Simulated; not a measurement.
**Osmium, hcp under r²SCAN: testing the Gaussian smearing**

How small must the Gaussian smearing width be for energy and pressure to settle? The geometry was relaxed under r²SCAN beforehand and stays fixed; 7 values are run, from 0.01 to 1.0 eV. Wanted are the values from which on the energy stays within 10 and 1 meV/atom, and the pressure within 0.5 GPa, of the narrowest run. Within the series other settings stay, but some runs also write fields, which adds to their time. Spin polarisation is left out.

Method: DFT r²SCAN, plane waves with PAW, scalar-relativistic.

### Step 1. The starting structure

Symmetry: P6_3/mmc, No. 194, hexagonal system. The conventional cell has a = 2.739 Å, b = 2.739 Å, c = 4.314 Å, α = 90.00°, β = 90.00°, γ = 120.00°. Os (site symmetry -6m2) has 12 Os at 2.67 to 2.74 Å as nearest neighbours.

As a file:

```
CELL_PARAMETERS angstrom
2.73938 0.00000 0.00000
-1.36969 2.37237 0.00000
0.00000 0.00000 4.31382
ATOMIC_POSITIONS crystal
Os 0.33333 0.66667 0.25000
Os 0.66667 0.33333 0.75000
```

### Step 2. Width 0.01 eV

The run at 0.01 eV.

Contents of input.yaml:

```yaml
crystal:
  lattice:
    - [2.7393806551, 0.0, 0.0]
    - [-1.3696903275, 2.3723732379, 0.0]
    - [0.0, 0.0, 4.3138178725]
  atoms:
    - { symbol: Os, position: [0.3333333333, 0.6666666667, 0.25] }
    - { symbol: Os, position: [0.6666666667, 0.3333333333, 0.75] }
hamiltonian:
  xc: r2scan
  pseudopotentials:
    kind: paw
    paw:
      Os: "pseudopotentials/Os.paw"
basis:
  ecutwfc: 500
  fft_grid_basis: typed
kpoints:
  mp_grid: { grid: [13, 13, 7], shift: [0, 0, 0] }
magnetization:
  spin_polarized: false
scf:
  occupations: { method: gaussian, width: 0.01 }
  lower_state_search: "off"
output:
  stress: true
```

On the command line:

```bash
$ dft run input.yaml --threads 2 --pin off --max-ram 5120MiB --backend cpu --events-out ev --progress --plain --runs-dir out
```

### Step 3. Width 0.03 eV

The run at 0.03 eV.

Changes to input.yaml since step 2:

```diff
@@ -22,3 +22,3 @@
 scf:
-  occupations: { method: gaussian, width: 0.01 }
+  occupations: { method: gaussian, width: 0.03 }
   lower_state_search: "off"
```

### Step 4. Width 0.1 eV

The run at 0.1 eV.

Changes to input.yaml since step 3:

```diff
@@ -22,3 +22,3 @@
 scf:
-  occupations: { method: gaussian, width: 0.03 }
+  occupations: { method: gaussian, width: 0.1 }
   lower_state_search: "off"
@@ -26 +26,5 @@
   stress: true
+  write_density: true
+  write_potential: true
+  elf: true
+  volumetric_format: npy
```

### Step 5. Width 0.2 eV

The run at 0.2 eV.

Changes to input.yaml since step 4:

```diff
@@ -22,3 +22,3 @@
 scf:
-  occupations: { method: gaussian, width: 0.1 }
+  occupations: { method: gaussian, width: 0.2 }
   lower_state_search: "off"
@@ -26,5 +26 @@
   stress: true
-  write_density: true
-  write_potential: true
-  elf: true
-  volumetric_format: npy
```

### Step 6. Width 0.3 eV

The run at 0.3 eV.

Changes to input.yaml since step 5:

```diff
@@ -22,3 +22,3 @@
 scf:
-  occupations: { method: gaussian, width: 0.2 }
+  occupations: { method: gaussian, width: 0.3 }
   lower_state_search: "off"
```

### Step 7. Width 0.6 eV

The run at 0.6 eV.

Changes to input.yaml since step 6:

```diff
@@ -22,3 +22,3 @@
 scf:
-  occupations: { method: gaussian, width: 0.3 }
+  occupations: { method: gaussian, width: 0.6 }
   lower_state_search: "off"
```

### Step 8. Width 1.0 eV

The run at 1.0 eV.

Changes to input.yaml since step 7:

```diff
@@ -22,3 +22,3 @@
 scf:
-  occupations: { method: gaussian, width: 0.6 }
+  occupations: { method: gaussian, width: 1.0 }
   lower_state_search: "off"
```

(Steps that only read results are left out.)

Before running it: what results should come out?

The runs gave:

| quantity | value |
| --- | --- |
| E(σ → 0) stays within 10 meV/atom of 0.01 eV | up to 1.0 eV |
| E(σ → 0) stays within 1 meV/atom | up to 0.3 eV |
| pressure stays within 0.5 GPa | up to 0.3 eV |
| pressure at 0.01 eV | -0.26 GPa |
| energy of a separate run on a finer mesh (22×22×12) | -1.1 meV/atom from 0.01 eV |

In words: At 1.0 eV the energy differs by +8.7 meV/atom and the pressure by +2.9 GPa. Over the range F shifts by -150.0 meV/atom, while E(σ → 0) shifts by +8.7. In theory F falls as the square of the width under this scheme, but here the ratio is not steady: the mesh at narrow widths, or a density of states that varies over the wide ones, can both cause that. The mesh (13×13×7) is fixed, so the narrowest widths carry a k-point error of their own. The yardstick itself is unsettled by 1.1 meV/atom against the finer mesh, so the thresholds above hold only within this series, and wider smearing, which averages over more states, can land nearer the fine-mesh value than the narrowest does.

**Sources of the measured values.**

Rietveld refinement of room-temperature powder X-ray diffraction gives a = 2.7332 ± 0.0001 Å and c = 4.3182 ± 0.0001 Å for osmium metal present as a minor phase in a CsOs₂O₆ sample [2]. Zero-point motion and thermal expansion make these lengths larger than those of a static lattice, together by roughly 0.2%.

The E₂g optical phonon at the zone centre lies at 164.9 ± 0.1 cm⁻¹ at room temperature. This is the zero-pressure limit of a quadratic fit to Raman data from a high-purity single crystal in a diamond anvil cell, excited at 514 nm; some runs at 647 nm gave the same frequencies within uncertainty [1]. The initial pressure slope is 0.73 ± 0.05 cm⁻¹/GPa, with a quadratic term of −0.008 cm⁻¹/GPa² [1]. With a bulk modulus of 400 GPa taken from earlier work, the slope yields a mode Grüneisen parameter of 1.77 ± 0.12, significantly above an estimate from a previous experiment up to 4 GPa [1].

An Os L₃-edge EXAFS fit to a metal foil, with twelve neighbours in one shell, gives an Os–Os distance of 2.69 Å [3]. It merges the two slightly different neighbour distances of the hcp lattice, so the lattice constants are the sharper test.

Sources

[1] "Raman scattering in osmium under pressure" (2005, arXiv:cond-mat/0503272)
[2] "Specific Heat of the beta-Pyrochlore Oxide Superconductors CsOs2O6 and RbOs2O6" (2005, arXiv:cond-mat/0501736)
[3] "Non-trivial Topological Surface States Regulation of 1T-OsCoTe$_2$ Enables Selective C-C Coupling for Highly Efficient Photochemical CO$_2$ Reduction Toward C$_{2+}$ hydrocarbons" (2024, arXiv:2408.11369)

Run times: 8 timed runs behind this (inputs of 2 atoms) took 2.5 to 9.8 s of wall time each (median 2.6 s), on 2 threads of Arm Neoverse V2. The hosts were shared with other jobs. The program was a development build.
